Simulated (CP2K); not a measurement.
Wanted: the native input for a CP2K 2026.2 run.

| Item | Value |
| --- | --- |
| Task | single point |
| Functional | PBE |
| Dispersion | D4 |
| Potentials or basis | POTENTIAL_UZH W GTH-PBE-q14, Nb GTH-PBE-q13; TZVP-MOLOPT-PBE-GTH basis |
| Density cutoff | 6123 eV |
| k mesh | 10 × 10 × 6 |
| Occupations | fermi-dirac, width 0.05 eV |
| Spin | no spin polarisation |
| SCF solver | diagonalisation with k points |
| Quickstep method | GPW |
| EPS_DEFAULT | 1.0E-10 |
| EPS_SCF | 1.0E-6 |
| MAX_SCF | 100 |
| SCF_GUESS | ATOMIC |
| k points reduced by the point group | yes |
| Mesh centred on Gamma | yes |
| CHOLESKY | OFF |
| EPS_EIGVAL | 1.0E-7 |
| MIXING METHOD | BROYDEN_MIXING |
| MIXING ALPHA | 0.4 |
| NBUFFER | 8 |
| NGRIDS | 5 |
| Basis sets | W TZVP-MOLOPT-PBE-GTH-q14, Nb TZVP-MOLOPT-PBE-GTH-q13 |
| Potentials | W GTH-PBE-q14 of POTENTIAL_UZH, Nb GTH-PBE-q13 of POTENTIAL_UZH |
| ADDED_MOS | [16] |
| REL_CUTOFF (Ry) | 60 Ry |
| MIXING BETA (1/bohr) | 1.5 1/bohr |
| CUTOFF of the grids | 450 Ry |
| Cutoff radius of the dispersion sum (A) | 20 |

NbW:

```
W Nb
1.0
     2.79024    0.00000    0.00000
    -0.91508    2.63592    0.00000
     0.00000    0.00000    4.59849
W Nb
1 1
Direct
  0.50000 0.50000 0.50000
  0.00000 0.00000 0.00000
```

The cell comes from a database or a generator and needn't be the stable form of this composition.

One way to write it, as run:

nbw_scf.inp

```
&GLOBAL
  PROJECT nbw_scf
  RUN_TYPE ENERGY_FORCE
  PRINT_LEVEL LOW
&END GLOBAL
&FORCE_EVAL
  METHOD QS
  STRESS_TENSOR ANALYTICAL
  &DFT
    BASIS_SET_FILE_NAME BASIS_MOLOPT_UZH
    POTENTIAL_FILE_NAME POTENTIAL_UZH
    &MGRID
      CUTOFF 450
      REL_CUTOFF 60
      NGRIDS 5
    &END MGRID
    &QS
      METHOD GPW
      EPS_DEFAULT 1.0E-10
    &END QS
    &KPOINTS
      SCHEME MONKHORST-PACK 10 10 6
      GAMMA_CENTERED T
      SYMMETRY T
      SYMMETRY_BACKEND SPGLIB
    &END KPOINTS
    &SCF
      SCF_GUESS ATOMIC
      EPS_SCF 1.0E-6
      MAX_SCF 100
      ADDED_MOS 16
      CHOLESKY OFF
      EPS_EIGVAL 1.0E-7
      &DIAGONALIZATION ON
        ALGORITHM STANDARD
      &END DIAGONALIZATION
      &MIXING ON
        METHOD BROYDEN_MIXING
        ALPHA 0.4
        BETA 1.5
        NBUFFER 8
      &END MIXING
      &SMEAR ON
        METHOD FERMI_DIRAC
        ELECTRONIC_TEMPERATURE [K] 580.226
      &END SMEAR
    &END SCF
    &XC
      &XC_FUNCTIONAL
        &GGA_X_PBE
        &END GGA_X_PBE
        &GGA_C_PBE
        &END GGA_C_PBE
      &END XC_FUNCTIONAL
      &VDW_POTENTIAL
        POTENTIAL_TYPE PAIR_POTENTIAL
        &PAIR_POTENTIAL
          TYPE DFTD4
          REFERENCE_FUNCTIONAL PBE
          D4_CUTOFF 20
        &END PAIR_POTENTIAL
      &END VDW_POTENTIAL
    &END XC
    &PRINT
      &KPOINTS ON
      &END KPOINTS
      &MULLIKEN ON
      &END MULLIKEN
      &MO ON
        ENERGIES T
        OCCUPATION_NUMBERS T
        &EACH
          QS_SCF 0
        &END EACH
        ADD_LAST NUMERIC
      &END MO
      &E_DENSITY_CUBE ON
        STRIDE 1
      &END E_DENSITY_CUBE
      &V_HARTREE_CUBE ON
        STRIDE 1
      &END V_HARTREE_CUBE
      &ELF_CUBE ON
        STRIDE 1
      &END ELF_CUBE
    &END PRINT
  &END DFT
  &SUBSYS
    &CELL
      A 2.7902430850 0.0000000000 0.0000000000
      B -0.9150821768 2.6359212969 0.0000000000
      C 0.0000000000 0.0000000000 4.5984946638
      PERIODIC XYZ
    &END CELL
    &COORD
      SCALED
      W   0.5000000000 0.5000000000 0.5000000000
      Nb  0.0000000000 0.0000000000 0.0000000000
    &END COORD
    &KIND W
      BASIS_SET TZVP-MOLOPT-PBE-GTH-q14
      POTENTIAL GTH-PBE-q14
    &END KIND
    &KIND Nb
      BASIS_SET TZVP-MOLOPT-PBE-GTH-q13
      POTENTIAL GTH-PBE-q13
    &END KIND
    &PRINT
      &ATOMIC_COORDINATES ON
      &END ATOMIC_COORDINATES
      &CELL ON
      &END CELL
    &END PRINT
  &END SUBSYS
  &PRINT
    &FORCES ON
    &END FORCES
    &STRESS_TENSOR ON
    &END STRESS_TENSOR
  &END PRINT
&END FORCE_EVAL
```

Potentials or basis: POTENTIAL_UZH W GTH-PBE-q14, Nb GTH-PBE-q13; TZVP-MOLOPT-PBE-GTH basis.

The run is started by

```bash
$ OMP_NUM_THREADS=1 cp2k.psmp -i nbw_scf.inp -o nbw_scf.out
```

Results of the run:

```yaml
Pressure: -4.1 GPa
Band_gap_on_the_k_mesh: none (metal or under the smearing width)
Mulliken_charges: W -0.27; Nb +0.27 e
```

Caveat: Mulliken charges move with the basis; the basis of atomic orbitals isn't converged, which shifts pressures, moduli and gaps; pairwise dispersion overbinds metals, which lowers pressure and volume.

Wall time 110 s on 1 thread of Arm Neoverse V2, on a shared host, peak memory 0.39 GiB.
